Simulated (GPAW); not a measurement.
Runs of GPAW 26.7.0 on HfS2. Symmetry: P-3m1, No. 164, trigonal system. Conventional cell: a = 3.640 Å, b = 3.640 Å, c = 6.056 Å, α = 90.00°, β = 90.00°, γ = 120.00°. Around Hf (site symmetry -3m) lie 6 S at 2.54 Å. S (site symmetry 3m) has 3 Hf at 2.54 Å as nearest neighbours. The cell is a database's computed one.

```tsv
task	level	potentials or basis	spin	cell	k mesh	cutoff (eV)	maxiter	optimizer	fmax	max steps	band path	mesh quality	gap on the mesh (eV)	pressure (GPa)	relaxed volume (Å³/atom)	largest force (eV/Å)
single point	HSE06	GPAW PAW data sets (gpaw-data 1.2.1), pw	off	as given	3 × 3 × 2	450	60	-	-	-	-	coarse	2.26	-	-	0.06
relaxation of cell and atoms	mBEEF	GPAW PAW data sets (gpaw-data 1.2.1), pw	off	relaxed	6 × 6 × 3	600	150	BFGS	0.05 eV/Å	40	-	not flagged	1.82	-0.2	24.71	0.03
band structure	LDA	PAW data sets generated in the run's folder for this functional, pw	off	as given	6 × 6 × 3	600	150	-	-	-	GMKGALHA,LM,KH	not flagged	1.11	(d)	-	0.21
band structure	C09-vdW	GPAW PAW data sets (gpaw-data 1.2.1), pw	SOC, no magnetisation	as given	6 × 6 × 3	600	150	-	-	-	GMKGALHA,LM,KH	not flagged	1.12	-	-	(a)
relaxation of cell and atoms	SOGGA	PAW data sets generated in the run's folder for this functional, pw	off	relaxed	6 × 6 × 3	600	150	FIRE	0.02 eV/Å	40	-	not flagged	(c)	0.0	(b)	0.01
```

Alike in all rows: smearing fermi-dirac 0.05 eV.

Task: Estimate the missing entries.

Result: (a) 0.25; (b) 22.16; (c) 1.01; (d) -3.9.

Caveats: some runs use coarse meshes; spin-orbit coupling is left out, which moves the levels of the heavy elements (some runs); the PAW data sets were made with another functional, which shifts forces and pressure a little (some runs); an odd mesh through Γ misses points on the zone boundary, where band edges often lie (some runs); the real-space grid changes only in steps as the cell moves (some runs); exact exchange converges slowly with the k mesh, and this mesh is small (some runs); this functional lacks dispersion, which binds the layers, so the pressure and a relaxed spacing across them are unreliable (some runs); the mesh misses the band edges, which the band path finds closer together (some runs).

A k mesh can miss the band edges, and rows without SOC leave out spin-orbit coupling on Hf.

Runs at the PBE level aren't shown here.

Wall times with 3 atoms in the input: C09-vdW band structure, 63 s; LDA band structure, 66 s; SOGGA cell relaxation, 6.3 min; mBEEF cell relaxation, 8.5 min; HSE06 single point, 20 min. They ran on one thread of various Arm Neoverse and Intel Xeon processors. This isn't a like-for-like benchmark. The hosts were shared with other jobs.
